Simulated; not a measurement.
A relaxation computed with an electronic-structure code, from input to last step.

```yaml
crystal:
  lattice:
    - [-5.8216461943, 3.3611289974, 6.3938254169]
    - [0.0, -6.7222579948, 6.3938254169]
    - [5.8216461943, 3.3611289974, 6.3938254169]
  atoms:
    - { symbol: Ga, position: [0.3834526367, 0.7160168908, 0.3793261636], spin: 0.25 }
    - { symbol: Ga, position: [0.7222056688, 0.3888723355, 0.3888723355] }
    - { symbol: Ga, position: [0.0555390021, 0.7222056688, 0.7222056688] }
    - { symbol: Ga, position: [0.0555390021, 0.0555390021, 0.3888723355] }
    - { symbol: Ga, position: [0.3888723355, 0.3888723355, 0.7222056688] }
    - { symbol: Ga, position: [0.7222056688, 0.7222056688, 0.0555390021] }
    - { symbol: Ga, position: [0.7222056688, 0.0555390021, 0.7222056688] }
    - { symbol: Ga, position: [0.0555390021, 0.3888723355, 0.0555390021] }
    - { symbol: Ga, position: [0.3888723355, 0.0555390021, 0.0555390021] }
    - { symbol: Ga, position: [0.7791746607, 0.7909898185, 0.436830029], spin: 0.25 }
    - { symbol: Ga, position: [0.1110945577, 0.444427891, 0.444427891] }
    - { symbol: Ga, position: [0.4445893665, 0.7746442671, 0.7834641182], spin: 0.25 }
    - { symbol: Ga, position: [0.4416189252, 0.1135023334, 0.4416855531], spin: 0.25 }
    - { symbol: Ga, position: [0.7777612244, 0.444427891, 0.7777612244] }
    - { symbol: Ga, position: [0.1110945577, 0.7777612244, 0.1110945577] }
    - { symbol: Ga, position: [0.1110945577, 0.1110945577, 0.7777612244] }
    - { symbol: Ga, position: [0.444427891, 0.444427891, 0.1110945577] }
    - { symbol: Ga, position: [0.7777612244, 0.1110945577, 0.1110945577] }
    - { symbol: P, position: [0.8469054423, 0.513572109, 0.513572109] }
    - { symbol: P, position: [0.1802387756, 0.8469054423, 0.8469054423] }
    - { symbol: P, position: [0.1802387756, 0.1802387756, 0.513572109] }
    - { symbol: P, position: [0.513572109, 0.513572109, 0.8469054423] }
    - { symbol: P, position: [0.8469054423, 0.8469054423, 0.1802387756] }
    - { symbol: P, position: [0.8469054423, 0.1802387756, 0.8469054423] }
    - { symbol: P, position: [0.1802387756, 0.513572109, 0.1802387756] }
    - { symbol: P, position: [0.513572109, 0.1802387756, 0.1802387756] }
    - { symbol: P, position: [0.5691276645, 0.5691276645, 0.2357943312] }
    - { symbol: P, position: [0.9024609979, 0.2357943312, 0.2357943312] }
    - { symbol: P, position: [0.2357943312, 0.5691276645, 0.5691276645] }
    - { symbol: P, position: [0.2357943312, 0.9024609979, 0.2357943312] }
    - { symbol: P, position: [0.5691276645, 0.2357943312, 0.5691276645] }
    - { symbol: P, position: [0.9024609979, 0.5691276645, 0.9024609979] }
    - { symbol: P, position: [0.9024609979, 0.9024609979, 0.5691276645] }
    - { symbol: P, position: [0.2357943312, 0.2357943312, 0.9024609979] }
    - { symbol: P, position: [0.5691276645, 0.9024609979, 0.9024609979] }
  host:
    lattice:
      - [3.8810974629, 0.0, 0.0]
      - [-1.9405487314, 3.3611289974, 0.0]
      - [0.0, 0.0, 6.3938254169]
    atoms:
      - { symbol: Ga, position: [0.6666666667, 0.3333333333, 0.4999503397] }
      - { symbol: Ga, position: [0.3333333333, 0.6666666667, -4.96603e-05] }
      - { symbol: P, position: [0.6666666667, 0.3333333333, 0.8740496603] }
      - { symbol: P, position: [0.3333333333, 0.6666666667, 0.3740496603] }
basis:
  ecutwfc: 420
  xc_grid: 2
kpoints:
  mp_grid: { grid: [2, 2, 2], shift: [0.5, 0.5, 0.5] }
hamiltonian:
  xc: pbe
scf:
  occupations: { method: gaussian, width: 0.01 }
output:
  forces: true
  stress: false
  eigenvalues: true
  populations: true
  charged_corrections:
    defect_position: [0.51357211, 0.84690544, 0.51357211]
    epsilon: [[12.1748, 0.0, 0.0], [0.0, 12.1748, 0.0], [0.0, 0.0, 12.9625]]
  write_density: true
  write_potential: true
  elf: true
  volumetric_format: npy
magnetization:
  spin_polarized: true
relax:
  adjacent_minimum: "off"
  f_tol: 0.025
  max_steps: 45
```

```bash
dft run input.yaml --threads 4 --pin off --max-ram 10240MiB --backend cpu --events-out ev --progress --plain --runs-dir out
```

Level of theory: DFT PBE, scalar-relativistic, plane waves, PAW.

The cell holds a point defect: P vacancy (site b), neutral.

Of 9 frames 6 are shown, positions in Å and forces in eV/Å; the SCF threshold varies from step to step.

```xyz
35
Lattice="-5.8216 3.3611 6.3938 0.0000 -6.7223 6.3938 5.8216 3.3611 6.3938" Properties=species:S:1:pos:R:3:forces:R:3 pbc="T T T" step=1 free_energy_over_end_meV_per_atom=11.28
Ga   -0.0240   -2.2495    9.4552    0.3008    0.1074    0.4486
Ga   -1.9405    1.1204    9.5904    0.0482    0.1061    0.1465
Ga    3.8811   -2.2408    9.5904    0.0262   -0.0023    0.0404
Ga    1.9405    1.1204    3.1966    0.0908   -0.0230    0.0911
Ga    1.9405    1.1204    9.5904   -0.0362    0.0537    0.0450
Ga   -3.8811   -2.2408    9.5904   -0.0362   -0.0527    0.0302
Ga    0.0000    4.4815    9.5904   -0.0079   -0.0441    0.0286
Ga    0.0000   -2.2408    3.1966   -0.0049    0.0005    0.0102
Ga   -1.9405    1.1204    3.1966   -0.0799   -0.0318    0.0568
Ga   -1.9930   -1.2301   12.8324    0.9137    0.5688   -0.5329
Ga    1.9405   -1.1204    6.3935    0.0575   -0.0619   -0.0845
Ga    1.9728   -1.0797   12.8049   -0.4274   -0.4680   -0.3532
Ga    0.0004    2.2059    6.3734   -0.0914    0.6547    0.0316
Ga    0.0000    2.2408   12.7873   -0.0593   -0.0287   -0.0486
Ga    0.0000   -4.4815    6.3935   -0.0387    0.0093   -0.0932
Ga    3.8811    2.2408    6.3935    0.0161    0.0178   -0.0045
Ga   -1.9405   -1.1204    6.3935   -0.0005   -0.0261   -0.1048
Ga   -3.8811    2.2408    6.3935   -0.0415   -0.0185   -0.0169
P    -1.9405    1.1204   11.9823    0.0402   -0.6045    0.1609
P     3.8811   -2.2408   11.9823   -0.1165    0.0325    0.0332
P     1.9405    1.1204    5.5885    0.0182    0.0675   -0.0651
P     1.9405    1.1204   11.9823   -0.0301    0.0632   -0.0101
P    -3.8811   -2.2408   11.9823   -0.2964   -0.2549   -0.1204
P     0.0000    4.4815   11.9823    0.0204    0.0095    0.0247
P     0.0000   -2.2408    5.5885   -0.0071    0.0031    0.0324
P    -1.9405    1.1204    5.5885   -0.0105    0.0450   -0.0343
P    -1.9405   -1.1204    8.7854   -0.2354    0.1208    0.0434
P    -3.8811    2.2408    8.7854   -0.0240   -0.0117   -0.0258
P     1.9405   -1.1204    8.7854   -0.0144   -0.0050    0.1055
P     0.0000   -4.4815    8.7854   -0.0100   -0.2106    0.0520
P     0.0000    2.2408    8.7854    0.0095   -0.0216   -0.1759
P     0.0000    2.2408   15.1793    0.0099    0.0175    0.0172
P    -1.9405   -1.1204   15.1793   -0.0448   -0.0509    0.2236
P     3.8811    2.2408    8.7854    0.0182   -0.0100    0.0020
P     1.9405   -1.1204   15.1793    0.0437    0.0487    0.0462
35
Lattice="-5.8216 3.3611 6.3938 0.0000 -6.7223 6.3938 5.8216 3.3611 6.3938" Properties=species:S:1:pos:R:3:forces:R:3 pbc="T T T" step=3 free_energy_over_end_meV_per_atom=0.93
Ga    0.0112   -2.2382    9.5408    0.0058    0.0075   -0.1586
Ga   -1.9294    1.1479    9.6059    0.0204   -0.0079   -0.0357
Ga    3.9047   -2.2639    9.5945    0.0085   -0.0526    0.0053
Ga    1.9708    1.1135    3.2086    0.0133    0.0236   -0.0150
Ga    1.9312    1.1478    9.5967   -0.0242    0.0216    0.0017
Ga   -3.8966   -2.2712    9.5939    0.0052   -0.0401    0.0072
Ga    0.0041    4.4806    9.6160    0.0096    0.0207    0.0141
Ga   -0.0008   -2.2427    3.2157    0.0013   -0.0014   -0.0126
Ga   -1.9742    1.1152    3.2012   -0.0288    0.0336   -0.0041
Ga   -1.7754   -1.2467   12.7150    0.0223   -0.0375    0.0261
Ga    1.9459   -1.1217    6.3911   -0.0315    0.0062    0.0380
Ga    1.7710   -1.2225   12.6868   -0.0732   -0.0401   -0.0289
Ga   -0.0276    2.4366    6.3234   -0.0067    0.0337    0.0150
Ga   -0.0042    2.2325   12.7940    0.0256    0.0019   -0.0163
Ga   -0.0021   -4.4852    6.3957    0.0080    0.0094    0.0337
Ga    3.8767    2.2414    6.4012   -0.0120   -0.0008   -0.0325
Ga   -1.9448   -1.1228    6.3957    0.0068   -0.0059    0.0412
Ga   -3.8901    2.2354    6.4032    0.0183    0.0087   -0.0228
P    -1.9171    1.0649   11.9958   -0.0077    0.0511   -0.0086
P     3.8431   -2.2449   11.9879    0.0488   -0.0005    0.0050
P     1.9081    1.1656    5.6007    0.0420   -0.0394   -0.0019
P     1.9179    1.0836   11.9900    0.0223    0.0565    0.0009
P    -3.8436   -2.2498   11.9902   -0.0492   -0.0137   -0.0072
P    -0.0066    4.4758   12.0011   -0.0080   -0.0092    0.0115
P    -0.0014   -2.2419    5.6024    0.0096   -0.0030    0.0231
P    -1.9323    1.1527    5.5961   -0.0242   -0.0266   -0.0005
P    -1.9510   -1.1132    8.8220    0.0402   -0.0180    0.0244
P    -3.8863    2.2357    8.7987    0.0190    0.0087    0.0151
P     1.9624   -1.1110    8.8139   -0.0439   -0.0195    0.0111
P     0.0010   -4.4994    8.8216    0.0022    0.0460    0.0256
P    -0.0017    2.2686    8.7461   -0.0044   -0.0318    0.0093
P     0.0050    2.2444   15.1895   -0.0063   -0.0126   -0.0088
P    -1.9149   -1.1393   15.1387   -0.0185    0.0175    0.0100
P     3.8863    2.2376    8.7954   -0.0099    0.0027    0.0020
P     1.9169   -1.1371   15.1206    0.0194    0.0112    0.0333
35
Lattice="-5.8216 3.3611 6.3938 0.0000 -6.7223 6.3938 5.8216 3.3611 6.3938" Properties=species:S:1:pos:R:3:forces:R:3 pbc="T T T" step=4 free_energy_over_end_meV_per_atom=0.72
Ga    0.0193   -2.2317    9.4237    0.0044    0.0024   -0.1308
Ga   -1.9207    1.1501    9.6124    0.0063    0.0173   -0.0103
Ga    3.9201   -2.2750    9.6111    0.0024   -0.0170   -0.0135
Ga    1.9783    1.1177    3.2191    0.0194   -0.0020   -0.0104
Ga    1.9332    1.1683    9.6089   -0.0195    0.0113   -0.0083
Ga   -3.9016   -2.2974    9.5942   -0.0045   -0.0216   -0.0300
Ga    0.0138    4.4880    9.6237    0.0215    0.0079    0.0144
Ga    0.0039   -2.2417    3.2359   -0.0083   -0.0026   -0.0150
Ga   -1.9973    1.1282    3.1992   -0.0236    0.0050   -0.0274
Ga   -1.7754   -1.2448   12.7219   -0.0424   -0.0171    0.0330
Ga    1.9584   -1.1138    6.4090   -0.0404   -0.0294   -0.0526
Ga    1.6638   -1.2795   12.5916    0.0714    0.0348    0.1771
Ga   -0.0196    2.4415    6.3277   -0.0453   -0.0277    0.0321
Ga    0.0076    2.2313   12.7983    0.0219    0.0218   -0.0002
Ga    0.0004   -4.4924    6.4090   -0.0519    0.0404   -0.0431
Ga    3.8792    2.2483    6.4041    0.0313    0.0070    0.0034
Ga   -1.9469   -1.1175    6.4083    0.0128   -0.0583   -0.0437
Ga   -3.8839    2.2361    6.4146   -0.0186   -0.0084    0.0044
P    -1.9103    1.0694   12.0016   -0.0057    0.0247   -0.0076
P     3.8403   -2.2386   11.9960   -0.0473    0.0018    0.0017
P     1.9153    1.1654    5.6082    0.0171   -0.0059   -0.0104
P     1.9252    1.0834   11.9941   -0.0281   -0.0475    0.0040
P    -3.8538   -2.2558   11.9904    0.0924   -0.0007   -0.0014
P    -0.0014    4.4778   12.0143   -0.0227   -0.0102   -0.0346
P     0.0054   -2.2406    5.6326    0.0141    0.0100   -0.0755
P    -1.9361    1.1500    5.5960    0.0444    0.0685   -0.0021
P    -1.9652   -1.1074    8.8225    0.0408   -0.0392    0.0786
P    -3.8770    2.2402    8.8134   -0.0424   -0.0261   -0.0102
P     1.9870   -1.0959    8.8182   -0.0251   -0.0156    0.0597
P     0.0021   -4.5126    8.8230   -0.0189    0.0535    0.0779
P    -0.0011    2.2696    8.7482    0.0059    0.0086    0.0257
P     0.0110    2.2405   15.1981   -0.0095    0.0554   -0.0207
P    -1.9151   -1.1391   15.1429    0.0109   -0.0011    0.0211
P     3.8892    2.2467    8.8041    0.0479   -0.0297   -0.0235
P     1.9081   -1.1406   15.0740   -0.0107   -0.0103    0.0382
35
Lattice="-5.8216 3.3611 6.3938 0.0000 -6.7223 6.3938 5.8216 3.3611 6.3938" Properties=species:S:1:pos:R:3:forces:R:3 pbc="T T T" step=6 free_energy_over_end_meV_per_atom=0.06
Ga    0.0080   -2.2385    9.2748    0.0053    0.0028   -0.0067
Ga   -1.9177    1.1528    9.6167    0.0080    0.0168   -0.0236
Ga    3.9067   -2.2805    9.6153    0.0165   -0.0156   -0.0080
Ga    1.9822    1.1201    3.2228    0.0195   -0.0012   -0.0231
Ga    1.9209    1.1588    9.6151   -0.0047    0.0221   -0.0079
Ga   -3.9008   -2.2883    9.6111   -0.0119   -0.0297   -0.0133
Ga    0.0056    4.4822    9.6423    0.0070    0.0048    0.0097
Ga   -0.0007   -2.2435    3.2186    0.0012    0.0002   -0.0082
Ga   -1.9894    1.1235    3.2175   -0.0317    0.0038   -0.0145
Ga   -1.7307   -1.2659   12.7278   -0.0146   -0.0087    0.0255
Ga    1.9567   -1.1142    6.3785   -0.0075   -0.0038    0.0536
Ga    1.6911   -1.2664   12.6887   -0.0054   -0.0043    0.0106
Ga   -0.0179    2.4906    6.3333   -0.0198   -0.0074    0.0282
Ga    0.0042    2.2309   12.8030    0.0040    0.0080   -0.0009
Ga   -0.0029   -4.4984    6.3812   -0.0040   -0.0083    0.0395
Ga    3.8770    2.2457    6.4093    0.0084   -0.0010   -0.0018
Ga   -1.9543   -1.1177    6.3811   -0.0090   -0.0001    0.0399
Ga   -3.8818    2.2382    6.4147   -0.0062   -0.0044   -0.0093
P    -1.9074    1.0629   12.0032    0.0023   -0.0264   -0.0058
P     3.8248   -2.2416   12.0021   -0.0013    0.0172   -0.0058
P     1.9101    1.1733    5.6094   -0.0211    0.0156   -0.0071
P     1.9140    1.0688   12.0019    0.0132   -0.0102   -0.0059
P    -3.8309   -2.2505   12.0012    0.0143    0.0207   -0.0060
P    -0.0031    4.4772   12.0240    0.0024    0.0014    0.0099
P     0.0017   -2.2423    5.6094   -0.0049   -0.0024    0.0206
P    -1.9220    1.1653    5.6074    0.0273    0.0027   -0.0054
P    -1.9769   -1.1024    8.8101    0.0000    0.0014   -0.0458
P    -3.8790    2.2395    8.8132   -0.0139   -0.0080   -0.0028
P     1.9858   -1.0967    8.8055   -0.0042   -0.0024   -0.0521
P    -0.0004   -4.5255    8.8103    0.0011   -0.0007   -0.0458
P    -0.0009    2.2732    8.7543   -0.0014   -0.0078    0.0202
P     0.0036    2.2362   15.2023   -0.0007    0.0155   -0.0059
P    -1.9107   -1.1409   15.1485   -0.0075    0.0013    0.0205
P     3.8812    2.2426    8.8085    0.0129   -0.0083   -0.0052
P     1.9098   -1.1407   15.1272    0.0262    0.0166    0.0330
35
Lattice="-5.8216 3.3611 6.3938 0.0000 -6.7223 6.3938 5.8216 3.3611 6.3938" Properties=species:S:1:pos:R:3:forces:R:3 pbc="T T T" step=7 free_energy_over_end_meV_per_atom=0.01
Ga    0.0094   -2.2378    9.2337    0.0006   -0.0001    0.0112
Ga   -1.9195    1.1540    9.6146    0.0001   -0.0072    0.0018
Ga    3.9105   -2.2794    9.6154   -0.0076    0.0052   -0.0021
Ga    1.9823    1.1181    3.2209   -0.0067    0.0041    0.0017
Ga    1.9239    1.1613    9.6155    0.0010   -0.0096   -0.0016
Ga   -3.9022   -2.2882    9.6100    0.0092    0.0052    0.0000
Ga    0.0107    4.4852    9.6544   -0.0025   -0.0010    0.0108
Ga   -0.0003   -2.2434    3.2215    0.0015    0.0007    0.0073
Ga   -1.9899    1.1221    3.2161    0.0088    0.0052   -0.0004
Ga   -1.7281   -1.2698   12.7437   -0.0037   -0.0015    0.0026
Ga    1.9582   -1.1126    6.3764    0.0060    0.0045    0.0139
Ga    1.6775   -1.2751   12.6975    0.0033    0.0029    0.0013
Ga   -0.0219    2.4959    6.3502   -0.0001   -0.0023    0.0016
Ga    0.0053    2.2272   12.7997   -0.0033    0.0017   -0.0091
Ga   -0.0041   -4.5026    6.3788   -0.0022   -0.0076    0.0133
Ga    3.8739    2.2483    6.4058   -0.0005   -0.0034   -0.0095
Ga   -1.9588   -1.1173    6.3788   -0.0075    0.0020    0.0133
Ga   -3.8775    2.2403    6.4104   -0.0063   -0.0036   -0.0095
P    -1.9075    1.0549   12.0022    0.0022    0.0059    0.0035
P     3.8188   -2.2372   12.0013    0.0048   -0.0010    0.0023
P     1.9019    1.1782    5.6086    0.0078   -0.0019    0.0031
P     1.9146    1.0606   12.0015    0.0019    0.0048    0.0008
P    -3.8260   -2.2461   11.9999   -0.0022   -0.0035    0.0046
P    -0.0024    4.4777   12.0334   -0.0005   -0.0004   -0.0190
P     0.0004   -2.2430    5.6147    0.0014    0.0004   -0.0210
P    -1.9155    1.1668    5.6060   -0.0058   -0.0001    0.0053
P    -1.9801   -1.1003    8.8012    0.0029    0.0016   -0.0080
P    -3.8818    2.2379    8.8094    0.0199    0.0115    0.0179
P     1.9909   -1.0938    8.7964   -0.0023   -0.0015   -0.0043
P    -0.0003   -4.5295    8.8013    0.0032    0.0020   -0.0084
P    -0.0002    2.2755    8.7682    0.0000    0.0042   -0.0186
P     0.0048    2.2398   15.1992   -0.0020   -0.0218    0.0120
P    -1.9085   -1.1418   15.1619    0.0042   -0.0012   -0.0186
P     3.8847    2.2415    8.8054   -0.0192    0.0100    0.0121
P     1.9130   -1.1388   15.1361   -0.0065   -0.0041   -0.0103
35
Lattice="-5.8216 3.3611 6.3938 0.0000 -6.7223 6.3938 5.8216 3.3611 6.3938" Properties=species:S:1:pos:R:3:forces:R:3 pbc="T T T" step=9 free_energy_over_end_meV_per_atom=0.00
Ga    0.0102   -2.2374    9.2557   -0.0018   -0.0008   -0.0065
Ga   -1.9180    1.1531    9.6144   -0.0025    0.0002    0.0044
Ga    3.9094   -2.2794    9.6140    0.0015    0.0024    0.0020
Ga    1.9823    1.1197    3.2204   -0.0009   -0.0023    0.0047
Ga    1.9235    1.1603    9.6139    0.0033    0.0000    0.0020
Ga   -3.8998   -2.2880    9.6093   -0.0012    0.0036    0.0040
Ga    0.0102    4.4849    9.6508   -0.0009   -0.0003    0.0001
Ga    0.0000   -2.2432    3.2191    0.0004    0.0002    0.0051
Ga   -1.9887    1.1240    3.2155    0.0025   -0.0027    0.0038
Ga   -1.7336   -1.2685   12.7409    0.0024   -0.0025   -0.0025
Ga    1.9570   -1.1134    6.3796   -0.0018   -0.0003   -0.0084
Ga    1.6825   -1.2719   12.6954   -0.0005    0.0003   -0.0038
Ga   -0.0229    2.4901    6.3474    0.0014    0.0032   -0.0039
Ga    0.0050    2.2280   12.7992   -0.0011   -0.0058    0.0002
Ga   -0.0046   -4.5011    6.3817    0.0008    0.0028   -0.0073
Ga    3.8747    2.2478    6.4054   -0.0058    0.0017    0.0000
Ga   -1.9577   -1.1183    6.3818    0.0027   -0.0011   -0.0071
Ga   -3.8805    2.2386    6.4108    0.0040    0.0024   -0.0002
P    -1.9081    1.0562   12.0026    0.0006    0.0034   -0.0009
P     3.8210   -2.2376   12.0007    0.0003   -0.0021    0.0018
P     1.9033    1.1769    5.6086    0.0027   -0.0010    0.0002
P     1.9153    1.0630   12.0006   -0.0013    0.0012    0.0026
P    -3.8290   -2.2478   12.0001   -0.0004    0.0000    0.0000
P    -0.0036    4.4770   12.0287   -0.0001   -0.0003    0.0050
P     0.0004   -2.2429    5.6117    0.0009    0.0000    0.0027
P    -1.9183    1.1653    5.6063   -0.0018   -0.0007   -0.0002
P    -1.9772   -1.1009    8.8024   -0.0003   -0.0017    0.0069
P    -3.8793    2.2393    8.8111   -0.0031   -0.0019   -0.0039
P     1.9891   -1.0950    8.7976    0.0014    0.0015    0.0074
P     0.0006   -4.5267    8.8023   -0.0015    0.0006    0.0072
P    -0.0001    2.2753    8.7644   -0.0001   -0.0022   -0.0008
P     0.0053    2.2375   15.1999   -0.0007    0.0034   -0.0043
P    -1.9085   -1.1415   15.1581   -0.0011    0.0013   -0.0014
P     3.8831    2.2433    8.8060    0.0025   -0.0028   -0.0039
P     1.9131   -1.1388   15.1340   -0.0003    0.0002   -0.0050
```

It took 7.7 min on 4 threads of AMD EPYC 7B13 (Zen 3) (shared host), peak memory 3.1 GiB.